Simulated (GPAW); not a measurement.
A run of GPAW 26.7.0 is set up as follows.

run.py

```python
from ase import Atoms
from ase.calculators.mixing import SumCalculator
from ase.filters import FrechetCellFilter
from ase.io import write
from ase.optimize import BFGS
from dftd3.ase import DFTD3
from gpaw import GPAW, PW, setup_paths

setup_paths.insert(0, '.')

atoms = Atoms(['Pb'],
              cell=[[-1.9796595667, 1.9796595667, 1.9796595667],
                    [1.9796595667, -1.9796595667, 1.9796595667],
                    [1.9796595667, 1.9796595667, -1.9796595667]],
              scaled_positions=[[0.0, 0.0, 0.0]],
              pbc=True)

calc = GPAW(mode=PW(600),
            xc='PBEsol',
            kpts={'size': (9, 9, 9), 'gamma': True},
            occupations={'name': 'fermi-dirac', 'width': 0.05},
            nbands=14,
            convergence={'density': 1e-05, 'forces': 0.0001},
            maxiter=150,
            txt='gpaw.txt')
atoms.calc = SumCalculator([calc, DFTD3(method='pbesol', damping='d3zero')])
opt = BFGS(FrechetCellFilter(atoms), trajectory='relax.traj', logfile='-')
done = opt.run(fmax=0.02, steps=60)
calc.write('gs.gpw')
write('result.traj', atoms)
print('Converged:', done)
print('Cell:', atoms.cell.cellpar().round(4))
print('Volume:', round(atoms.get_volume(), 4))
print(atoms.get_scaled_positions().round(5))
```

Potentials or basis: PAW data sets generated in the run's folder for this functional, pw.

Launch:

```console
$ gpaw-setup -f PBEsol Pb
$ OMP_NUM_THREADS=1 python run.py
```

(1) What does it give for the relaxed volume?

(2) What does it give for the dispersion energy per atom?

(3) What does it give for the band gap on the k mesh?

(4) Estimate the space group after relaxing (to 0.05 Å).

## Answers

(1) 28.68 Å³/atom.

(2) -0.200 eV.

(3) none (metal or under the smearing width).

(4) Im-3m (No. 229).

Caveat: the real-space grid changes only in steps as the cell moves; pairwise dispersion overbinds metals, which lowers pressure and volume.

Timing: the PBEsol+D3 cell relaxation behind this took 27 s of wall time on one thread of Intel Xeon 6975P-C (Granite Rapids). The host was shared with other jobs, which can slow a run.
